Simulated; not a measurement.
Geometry optimisation: input, command and trajectory.

```yaml
crystal:
  lattice:
    - [6.8128655098, 0.0, 0.0495697488]
    - [0.0, 4.2451237961, 0.0]
    - [0.0570188331, 0.0, 7.8445990657]
  atoms:
    - { symbol: Ba, position: [0.2782260608, 0.25, 0.896280868] }
    - { symbol: Ba, position: [0.234562536, 0.75, 0.3913588153] }
    - { symbol: Ba, position: [0.7488220746, 0.25, 0.5936154522] }
    - { symbol: Ba, position: [0.7370649116, 0.75, 0.1151240101] }
    - { symbol: H, position: [0.0249643488, 0.25, 0.1935549197] }
    - { symbol: H, position: [0.4701346786, 0.75, 0.6816318423] }
    - { symbol: H, position: [0.5247395242, 0.25, 0.3020948597] }
    - { symbol: H, position: [0.6660092763, 0.25, 0.9216189772] }
    - { symbol: H, position: [0.851578146, 0.75, 0.42971227] }
    - { symbol: H, position: [0.1411216428, 0.25, 0.5838000132] }
    - { symbol: H, position: [0.3509048151, 0.75, 0.0718558714] }
basis:
  ecutwfc: 420
kpoints:
  mp_grid: { grid: [6, 8, 4] }
hamiltonian:
  xc: pbe
scf:
  occupations: { method: gaussian, width: 0.1 }
output:
  forces: true
  stress: true
  eigenvalues: true
  write_density: true
  write_potential: true
  elf: true
  volumetric_format: npy
relax:
  adjacent_minimum: "off"
  f_tol: 0.025
  max_steps: 70
  cell: { stress_tol: 0.12 }
```

```bash
dft run input.yaml --threads 2 --pin off --max-ram 5120MiB --backend cpu --events-out ev --progress --plain --runs-dir out
```

The calculation used an electronic-structure code, DFT PBE, scalar-relativistic, plane waves, PAW.

Of 4 frames 3 are shown, positions in Å and forces in eV/Å; the SCF threshold varies from step to step. Steps run on the plane waves of an earlier cell, with a Pulay correction in the pressure. The basis is chosen afresh for the last frame, the zero of the energies, and at times for earlier ones too; energy and pressure can step there, also at an unchanged geometry. Where two frames share a geometry here, they differ by under 2 meV/atom and 0.3 GPa. The mark taken_back stands on steps that the optimiser undid.

```xyz
11
Lattice="6.8129 0.0000 0.0496 0.0000 4.2451 0.0000 0.0570 0.0000 7.8446" Properties=species:S:1:pos:R:3:forces:R:3 pbc="T T T" step=1 free_energy_over_end_meV_per_atom=0.09 pressure_GPa=-0.09
Ba    1.9466    1.0613    7.0448    0.0144    0.0000    0.0093
Ba    1.6204    3.1838    3.0817    0.0119    0.0000    0.0069
Ba    5.1355    1.0613    4.6938   -0.0180    0.0000    0.0020
Ba    5.0281    3.1838    0.9396    0.0009    0.0000   -0.0078
H     0.1811    1.0613    1.5196    0.0005    0.0000   -0.0044
H     3.2418    3.1838    5.3704    0.0015    0.0000   -0.0023
H     3.5922    1.0613    2.3958   -0.0275    0.0000    0.0074
H     4.5900    1.0613    7.2627    0.0161    0.0000   -0.0044
H     5.8262    3.1838    3.4131    0.0104    0.0000   -0.0087
H     0.9947    1.0613    4.5867    0.0074    0.0000   -0.0067
H     2.3948    3.1838    0.5811   -0.0176    0.0000    0.0086
11
Lattice="6.8076 0.0000 0.0545 0.0000 4.2422 0.0000 0.0629 0.0000 7.8157" Properties=species:S:1:pos:R:3:forces:R:3 pbc="T T T" step=2 free_energy_over_end_meV_per_atom=0.11 pressure_GPa=0.07 taken_back
Ba    1.9746    1.0605    7.0303   -0.0922    0.0000   -0.0044
Ba    1.6258    3.1816    3.0841   -0.0393    0.0000   -0.0225
Ba    5.1216    1.0605    4.6701    0.0619    0.0000   -0.0068
Ba    5.0189    3.1816    0.9306    0.0635    0.0000    0.0138
H     0.1797    1.0605    1.5096   -0.0056    0.0000   -0.0003
H     3.2495    3.1816    5.3543    0.0109    0.0000    0.0159
H     3.5635    1.0605    2.3928   -0.0045    0.0000   -0.0168
H     4.6149    1.0605    7.2332   -0.0035    0.0000    0.0022
H     5.8294    3.1816    3.3939   -0.0115    0.0000    0.0055
H     0.9992    1.0605    4.5753    0.0037    0.0000    0.0157
H     2.3779    3.1816    0.5902    0.0165    0.0000   -0.0022
11
Lattice="6.8091 0.0000 0.0520 0.0000 4.2443 0.0000 0.0598 0.0000 7.8284" Properties=species:S:1:pos:R:3:forces:R:3 pbc="T T T" step=4 free_energy_over_end_meV_per_atom=0.00 pressure_GPa=-0.01
Ba    1.9525    1.0611    7.0356   -0.0011    0.0000    0.0034
Ba    1.6216    3.1832    3.0801    0.0057    0.0000    0.0009
Ba    5.1313    1.0611    4.6820    0.0001    0.0000   -0.0011
Ba    5.0271    3.1832    0.9354    0.0008    0.0000   -0.0044
H     0.1802    1.0611    1.5151   -0.0032    0.0000   -0.0021
H     3.2451    3.1832    5.3623    0.0038    0.0000    0.0027
H     3.5776    1.0611    2.3926   -0.0134    0.0000   -0.0003
H     4.5988    1.0611    7.2471    0.0083    0.0000   -0.0008
H     5.8271    3.1832    3.4040    0.0014    0.0000   -0.0026
H     0.9983    1.0611    4.5786    0.0023    0.0000    0.0019
H     2.3874    3.1832    0.5845   -0.0048    0.0000    0.0023
```

The run took 52 s on 2 threads of Intel(R) Xeon(R) 6975P-C (Granite Rapids), on a shared host, peak memory 0.8 GiB.